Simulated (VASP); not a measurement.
Crystal: AlAu.

```
CELL_PARAMETERS angstrom
3.22394 0.00000 0.00000
0.00000 3.22394 0.00000
0.00000 0.00000 3.22394
ATOMIC_POSITIONS crystal
Al 0.00000 0.00000 0.00000
Au 0.50000 0.50000 0.50000
```

The cell comes from a database or a generator and needn't be the stable form of this composition.

Base run:

```yaml
Program: VASP 6.6.1
Functional: PBE
Potentials_or_basis: VASP PAW PBE potentials, release 64 (Al, Au)
Cutoff: 520 eV
k_mesh: 13 × 13 × 13
Occupations: fermi-dirac, width 0.05 eV
Spin: no spin polarisation
```

Its results: pressure -0.4 GPa.

Question: The run is repeated on the same cell with these changes: spin from no spin polarisation to non-collinear spin, zero start, spin-orbit coupling; further incar settings from ALGO = Fast; EDIFF = 1e-08; NBANDS = 14 to ALGO = Normal; EDIFF = 1e-08; NBANDS = 26. What comes out?

Answer: Pressure -1.2 GPa; net moment 0.00 μB per cell.

Cost: of two timed runs behind this (inputs of 2 atoms), the shorter took 15 s of wall time and the longer 42 s, on one MPI rank of Intel Xeon 6975P-C (Granite Rapids). Launch command of the longer: `mpirun -np 1 vasp_ncl > vasp.out`. The hosts were shared, so the times are rough.
